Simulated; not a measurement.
The system is CoPd.

```
Pd Co
1.0
     1.34593    0.77707    4.29392
    -1.34593    0.77707    4.29392
     0.00000   -1.55415    4.29392
Pd Co
1 1
Direct
  0.50000 0.50000 0.50000
  0.00000 0.00000 0.00000
```

The cell comes from a database or a generator and needn't be the stable form of this composition.

Alike in all runs: program unnamed; functional PBEsol; potentials or basis built-in PAW; cutoff 420 eV (not typed: the program's choice for these potentials); k mesh 10 × 10 × 10; occupations fermi-dirac, width 0.05 eV.

Problem. Only the start or the spin constraint differs. Which run ends lowest in energy?
A. collinear spin, ferromagnetic start of up to 0.5 μB; fixed moment 0.5
B. collinear spin, ferromagnetic start of up to 2.5 μB; fixed moment 2.5
C. collinear spin, ferromagnetic start of up to 1.5 μB; fixed moment 1.5
D. collinear spin, ferromagnetic start of up to 3 μB; fixed moment 3
E. collinear spin, ferromagnetic start of up to 2 μB; fixed moment 2
F. collinear spin, ferromagnetic start of up to 1 μB; fixed moment 1

Solution. E.

| start | free energy over the lowest (meV/atom) | net moment (μB) | site or absolute moments (μB) | gap |
| --- | --- | --- | --- | --- |
| collinear spin, ferromagnetic start of up to 1 μB; fixed moment 1 | 132.5 | 1.00 | Pd -0.08; Co +1.17 | - |
| collinear spin, ferromagnetic start of up to 2.5 μB; fixed moment 2.5 | 6.2 | 2.50 | Pd +0.46; Co +2.10 | - |
| collinear spin, ferromagnetic start of up to 3 μB; fixed moment 3 | 142.5 | 3.00 | Pd +0.67; Co +2.30 | - |
| collinear spin, ferromagnetic start of up to 2 μB; fixed moment 2 | 0.0 | 2.00 | Pd +0.19; Co +1.91 | - |
| collinear spin, ferromagnetic start of up to 0.5 μB; fixed moment 0.5 | 184.1 | 0.50 | Pd -0.04; Co +0.59 | - |
| collinear spin, ferromagnetic start of up to 4 μB; fixed moment 4 | 760.1 | 4.00 | Pd +1.04; Co +2.71 | - |
| collinear spin, ferromagnetic start of up to 1.5 μB; fixed moment 1.5 | 57.4 | 1.50 | Pd -0.02; Co +1.63 | - |
| collinear spin, program default start; fixed moment 0 | 200.6 | 0.00 | - | - |

All polarised runs hold their moment fixed, so the table maps the energy against it. A still lower state may exist.

Caveats: the total moment is fixed, so each spin has its own Fermi level.

Cost: 8 timed runs behind this (PBEsol single point; inputs of 2 atoms) took 2.3 to 8 s of wall time each (median 5.2 s), on 2 threads of Intel Xeon Platinum 8488C (Sapphire Rapids). Launch command: `dft run input.yaml --threads 2 --pin off --max-ram 5632MiB --backend cpu --events-out ev --progress --plain --runs-dir out`. The hosts were shared, and the program was a development build.
